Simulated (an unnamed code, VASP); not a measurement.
# BN: VASP beside the unnamed code, part 2 of 2

Wanted: the spread between two codes on one cell, functional and k mesh. The cell is taken from a series of runs on this material, whose earlier steps may have relaxed, scaled, displaced or heated it; both programs get it as it stands.

VASP 6.6.1 and the unnamed code.

So far: The starting structure; VASP: zone-centre phonons, r2SCAN.

**3. The unnamed code: zone-centre phonons, r2SCAN**

Level of this step: the unnamed code beside VASP: Kohn-Sham DFT, plane waves, r2SCAN (unnamed code).

The unnamed code runs on its default PAW (the set named soft_2) files.

The same cell, functional and mesh now go to the unnamed code, which takes its cutoff from its data sets.

Input file input.yaml:

```yaml
crystal:
  lattice:
    - [2.500148219, 0.0, 0.0]
    - [-1.2500741095, 2.1651918708, 0.0]
    - [0.0, 0.0, 6.7882393086]
  atoms:
    - { symbol: B, position: [0.3333333333, 0.6666666667, 0.25] }
    - { symbol: B, position: [0.6666666667, 0.3333333333, 0.75] }
    - { symbol: "N", position: [0.3333333333, 0.6666666667, 0.75] }
    - { symbol: "N", position: [0.6666666667, 0.3333333333, 0.25] }
kpoints:
  mp_grid: { grid: [9, 9, 4] }
hamiltonian:
  xc: r2scan
scf:
  occupations: { method: fixed }
output:
  eigenvalues: true
phonons:
  method: dfpt
  dielectric: true
  rigid_motions: translations
```

On the command line:

```
$ dft run input.yaml --threads 4 --pin off --max-ram 7168MiB --backend cpu --events-out ev --progress --plain --runs-dir out
```

Numbers of over 12 decimals in the logs are rounded to 6 here.

The log of the run:

```text
Engine: dft, x86_64-unknown-linux-gnu
Pseudopotentials: kind: paw
Pseudopotential: B, paw, valence charge 3, recommended cutoff 500 eV (meta_gga), B.paw
Pseudopotential: N, paw, valence charge 5, recommended cutoff 500 eV (meta_gga), N.paw
Functional definition: r2SCAN
  parameter k0 = 0.174
  parameter k1 = 0.065
  parameter a1 = 4.9479
  exchange = r2scan_x(k0 = k0, k1 = k1, a1 = a1)
  correlation = r2scan_c
Crystal: 4 atoms, lattice volume = 36.747 Å³
Basis set: ecut = 500 eV, 955 PW (Γ), exchange–correlation on 100×100×250 points (125 copies of the dense FFT grid, shifted against one another)
Bands: 12, of which v1, the nominal top of the filled ones, is band 8 counted from 1 (7 counted from 0)
Symmetry: 24 space group operations
k-points: 95 of 324 (irreducible under 2 space group operations, time reversal used)
Non-local potential: B, projectors of the file, l = 0: 2, l = 1: 2, l = 2: 1
Non-local potential: N, projectors of the file, l = 0: 2, l = 1: 2, l = 2: 1
PAW form: soft (Blöchl's): semilocal exchange-correlation on the pseudo side does not see the compensation charge
PAW frozen core: B, regenerated for the run's functional (the file was generated under x = pbe(κ = 0.804, μ = 0.219515), c = pbe(β = 0.066725))
PAW frozen core: N, regenerated for the run's functional (the file was generated under x = pbe(κ = 0.804, μ = 0.219515), c = pbe(β = 0.066725))
PAW one-centre angular grid: B, 302 points (default); XC on 160 Gauss nodes
PAW one-centre angular grid: N, 302 points (default); XC on 160 Gauss nodes
Initial density: superposition of atomic densities (neutral atoms: chi_scale 0, normalization atom), corrected by the library's trained network
Initial wavefunctions: pseudopotential atomic-orbital guess
Functional: x = r2scan, c = r2scan; τ floored in thin density (d = 2e-4 eV/Å³)
SCF iter   1: F=—  HF=-1088.117963 eV  |F-HF|=—  |Δ(HF+E_count)|=         —  Δρ=8.50e-3  dr2=1.93e-2  dr2_τ=6.94e-1  ethr=1.77e-3  ⟨swp⟩=5.2  Hψ=6169  notcnv=0  defer=174
preconditioner: auto → none  [insulator: Δε(μ)=5.026 eV  Ē_g=16.829 eV  n_scr=4 (ndim 8)  ℏωp=24.5 eV  f_vac=0.031  ε∞_Penn≈3.1]
SCF iter   2: F=—  HF=-1088.248966 eV  |F-HF|=—  |Δ(HF+E_count)|=   1.31e-1  Δρ=5.07e-3  dr2=4.15e-3  dr2_τ=2.98e-4  ethr=1.20e-4  ⟨swp⟩=2.1  Hψ=2859  notcnv=0  defer=188
SCF iter   3: F=—  HF=-1088.248720 eV  |F-HF|=—  |Δ(HF+E_count)|=   2.46e-4  Δρ=8.85e-4  dr2=2.18e-4  dr2_τ=1.06e-4  ethr=2.60e-5  ⟨swp⟩=3.0  Hψ=2088  notcnv=0  defer=190
SCF iter   4: F=—  HF=-1088.248697 eV  |F-HF|=—  |Δ(HF+E_count)|=   2.31e-5  Δρ=2.89e-4  dr2=2.22e-5  dr2_τ=1.89e-6  ethr=1.37e-6  ⟨swp⟩=2.0  Hψ=1906  notcnv=0  defer=189
SCF iter   5: F=—  HF=-1088.248691 eV  |F-HF|=—  |Δ(HF+E_count)|=   6.04e-6  Δρ=1.04e-4  dr2=2.36e-6  dr2_τ=2.42e-7  ethr=1.38e-7  ⟨swp⟩=2.0  Hψ=1869  notcnv=0  defer=69
SCF iter   6: F=—  HF=-1088.248692 eV  |F-HF|=—  |Δ(HF+E_count)|=   1.15e-6  Δρ=4.13e-5  dr2=4.19e-7  dr2_τ=9.10e-9  ethr=1.47e-8  ⟨swp⟩=2.0  Hψ=1726  notcnv=0  defer=19
SCF iter   7: F=—  HF=-1088.248692 eV  |F-HF|=—  |Δ(HF+E_count)|=   2.91e-7  Δρ=5.47e-6  dr2=5.89e-9  dr2_τ=3.50e-10  ethr=2.62e-9  ⟨swp⟩=2.8  Hψ=2036  notcnv=0  defer=14
SCF iter   8: F=—  HF=-1088.248692 eV  |F-HF|=—  |Δ(HF+E_count)|=   1.12e-9  Δρ=1.17e-6  dr2=3.06e-10  dr2_τ=7.18e-12  ethr=3.68e-11  ⟨swp⟩=2.2  Hψ=1912  notcnv=0  defer=14
SCF iter   9: F=-1088.248692 eV  HF=-1088.248692 eV  |F-HF|=0.00e0  |Δ(HF+E_count)|=  3.64e-11  Δρ=5.30e-8  dr2=5.04e-13  dr2_τ=1.93e-14  ethr=1.00e-12  ⟨swp⟩=7.2  Hψ=6557  notcnv=0
SCF 1 converged in 9 iterations: F = -1088.248692 eV  dr2 = 5.04e-13
  greatest PAW one-centre occupation: 0.805 electrons in one spin orbital (limit 2), on the N atom at site 3 (counted from 0), in its partial waves of l = 0
NSCF: frozen V_eff on 4 k-points
DFPT response loops at Γ: preconditioner auto → Resta (q_TF=auto, 2.375 Å⁻¹)  ε∞=3.5 (no band partly filled); β = 1.00, the filter's whole step (`scf.mixing.beta` (0.50) is not read by the response loops at its default; to damp them type it under 1.00, their step now; it binds the ground state too); Broyden in place of MSR1
── the response to a field inside a basis, on 10×10×4 k-points: an SCF that follows is theirs, and a resumed run solves both again ──
Bands: 9, of which v1, the nominal top of the filled ones, is band 8 counted from 1 (7 counted from 0)
k-points: 60 of 400 (irreducible under 8 space group operations)
Initial density: handed on by an earlier stage of this run
Initial wavefunctions: pseudopotential atomic-orbital guess (no wavefunctions were taken with the density)
Eigensolver: Dense (60 Hₖ)
SCF iter   1: F=—  HF=-1088.246179 eV  |F-HF|=—  |Δ(HF+E_count)|=         —  Δρ=1.43e-4  dr2=9.49e-7  dr2_τ=1.24e-6  ethr=1.00e-1
preconditioner: auto → none  [insulator: Δε(μ)=4.978 eV  Ē_g=14.144 eV  n_scr=4 (ndim 8)  ℏωp=24.5 eV  f_vac=0.026  ε∞_Penn≈4.0]
SCF iter   2: F=—  HF=-1088.246182 eV  |F-HF|=—  |Δ(HF+E_count)|=   2.81e-6  Δρ=7.30e-5  dr2=2.47e-7  dr2_τ=2.46e-7  ethr=5.93e-9
SCF iter   3: F=-1088.246182 eV  HF=-1088.246182 eV  |F-HF|=2.87e-8  |Δ(HF+E_count)|=   3.47e-7  Δρ=1.20e-5  dr2=4.27e-8  dr2_τ=6.07e-9  ethr=1.54e-9
SCF 1 converged in 3 iterations: F = -1088.246182 eV  dr2 = 4.27e-8
DFPT response loops at Γ: mixed as the last ones told, above
SCF converged after 9 iterations
Free energy (F): -1088.248692 eV
Harris-Foulkes:  -1088.248692 eV  (|F-HF|=0.00e0)
Internal energy: -1088.248692 eV  (E = F + TS)
E sigma→0 (E₀):  -1088.248692 eV
Fermi energy:    4.272552 eV
--- Per-component energies (eV) ---
  E_band       = -51.210119
  E_kinetic    = 367.453690
  E_local      = -715.476216  (includes V_loc(G=0)·N_el)
  E_nonlocal   = 114.165512
  E_hartree    = 233.870561
  E_xc         = -182.055823
  E_vxc        = -252.484780  (∫ρ·V_xc dr)
  E_paw        = -419.694853  (= ΣΔE_a)
  E_vpaw       = -47.069746  (= ΣTr[D̂ρ^β])
  E_aug_tail   = 0.000037  (compensation charges beyond the density's cutoff)
  E_vtau       = 14.460265  (kinetic-family band-sum trace: ∫τ·v_τ [+ j·A + Jᵃ·Aᵃ] dr)
  E_ewald      = -486.415588
  E_core_change = -0.096013  (= ΣΔE_core)
  E_smearing   = -0.000000  (= −TS)
  E_closure    = 0.000000  (closes the sum)
  Σ components = -1088.248692   (vs F -1088.248692, Δ=0.00e0)
--- Band table (eV; the first three rows and the last of 95) ---
  k-point 0: bands = [... 4 lower, 2.9277, 2.9277, 2.9585, 2.9585, 9.7499, 15.0545, 16.6928, 16.6928]
  k-point 1: bands = [... 4 lower, 2.9322, 2.9322, 2.9540, 2.9540, 10.4371, 14.0246, 16.7086, 16.7086]
  k-point 2: bands = [... 4 lower, 2.9431, 2.9431, 2.9431, 2.9431, 12.1170, 12.1170, 16.7473, 16.7473]
  k-point 94: bands = [... 4 lower, -1.1546, -1.1546, 2.4200, 2.4200, 11.4080, 11.4080, 16.4502, 16.4502]
--- Phonons (Γ-DFPT): 4 representative perturbations + reference, on 95 of 324 k-points (Σ response iterations 23) ---
  k mesh reduced under 2 symmetry operations, with k and −k counted as one. Each operation leaves every solved perturbation unchanged. A smaller set is not considered because the functional reads the kinetic-energy density
  ASR residual: 8.743e-4 → 0.000e0 eV/Å²; symmetrization residual: 1.082e-6 eV/Å²
  ASR residual per site (eV/Å²): 7.48e-4 7.48e-4 8.74e-4 8.74e-4
  Γ frequencies (cm⁻¹): 0.00 0.00 0.00 43.07 43.07 103.16 771.84 824.16 1370.75 1370.75 1370.88 1370.88
  ε∞ (high-frequency dielectric tensor):
        4.341972     0.000000    -0.000000
        0.000000     4.341972     0.000000
       -0.000000     0.000000     2.552225
  ε⁰ (static dielectric tensor: ions relaxed, cell fixed):
        6.067171     0.000000    -0.000000
        0.000000     6.067171     0.000000
       -0.000000     0.000000     2.955053
  ε⁰ − ε∞ (ionic part):
        1.725199     0.000000    -0.000000
        0.000000     1.725199     0.000000
       -0.000000     0.000000     0.402829
  softest optical mode at Γ: 43.07 cm⁻¹; the repairs (sum rule, projections) moved no ω² at Γ by more than (4.38 cm⁻¹)²
  Born effective charges Z* (e; rows j = field, columns β = displacement):
    site 0:
         2.71752    0.00000    0.00000
         0.00000    2.71752    0.00000
         0.00000    0.00000    0.73940
    site 1:
         2.71752    0.00000    0.00000
        -0.00000    2.71752    0.00000
         0.00000    0.00000    0.73940
    site 2:
        -2.71752    0.00000   -0.00000
         0.00000   -2.71752   -0.00000
        -0.00000   -0.00000   -0.73940
    site 3:
        -2.71752   -0.00000   -0.00000
        -0.00000   -2.71752   -0.00000
        -0.00000   -0.00000   -0.73940
  Z* charge neutrality: 6.186e-4 e pre-enforcement
  solved inside a basis spanned on kpoints, on 10×10×4 k-points, its susceptibility summed on 14×14×4: ε∞ is read to err by 1.3e-2, Z* by 1.1e-2 e (field_mesh: kpoints solves on kpoints); Z* is corrected for what the basis lacks
  optical modes at Γ without the LO–TO term, one row a degenerate level:
      ω (cm⁻¹)  modes    IR ((D/Å)²/amu)
         43.07      2             0.0000
        103.16      1             0.0000
        771.84      1             4.1346
[...]
optical modes at Γ + LO–TO along q̂ = [1.0000, 0.0000, 0.0000]:
      ω (cm⁻¹)  modes    IR ((D/Å)²/amu)
[...]
optical modes at Γ + LO–TO along q̂ = [0.0000, 1.0000, 0.0000]:
      ω (cm⁻¹)  modes    IR ((D/Å)²/amu)
[...]
1370.88      2             0.0000
       1620.35      1            55.8493
  optical modes at Γ + LO–TO along q̂ = [0.0000, 0.0000, 1.0000]:
      ω (cm⁻¹)  modes    IR ((D/Å)²/amu)
         43.07      2             0.0000
        103.16      1             0.0000
        824.16      1             0.0000
        830.52      1             4.1346
       1370.75      2           111.6985
       1370.88      2             0.0000
```

Elapsed: 13 s, on 4 threads of AMD EPYC 9R45 (Zen 5), shared host; peak memory 1 GiB.

**4. Differences**

Known differences besides the potentials themselves: VASP keeps PBE cores, the unnamed code makes them for the functional; fixed occupations in the unnamed code, narrow Gaussian smearing in VASP; the cutoff is 500 eV in the unnamed code and 660 eV in VASP; VASP uses finite displacements, the unnamed code perturbation theory. Total energies have different zeros and are not compared.

Compared:

| quantity | unnamed code | VASP | difference |
| --- | --- | --- | --- |
| optical mode 1 to 2 (cm⁻¹) | 43.1 | 44.0 | -0.9 |
| optical mode 3 (cm⁻¹) | 103.2 | 103.7 | -0.49 % |
| optical mode 4 (cm⁻¹) | 771.8 | 771.4 | +0.06 % |
| optical mode 5 (cm⁻¹) | 824.2 | 825.0 | -0.10 % |
| optical mode 6 to 9 (cm⁻¹) | 1370.8 | 1367.0 | +0.27 % |

Modes are paired by rising frequency, not by their patterns, so a pair may set unlike modes beside each other; they are those without the splitting of longitudinal modes.

**5. Results**

```
r.m.s. difference of the optical zone-centre modes, each program's sorted by frequency (zone-centre phonons, r2SCAN) : 2.6 cm⁻¹
```

In words: The r.m.s. difference of the optical zone-centre modes, each program's sorted by frequency is 2.6 cm⁻¹ (zone-centre phonons, r2SCAN). 1 further pair of this series is not shown here. How closely two codes agree says nothing of how well the functional describes the real material.

[Lines on the potential files, build, host, timing and source positions are cut from VASP's logs without a mark.]

[Logs are printed without paths, hosts, clocks, repeated set-up lines and the standing remarks that a program may print on its own settings, such as how far it seeks lower states.]

[Hosts, paths, dates, database ids (printed as entryN), source tags and the programs' standing remarks are cut or masked in the printed files.]

[VASP runs that did not converge can be left out without a line of their own.]
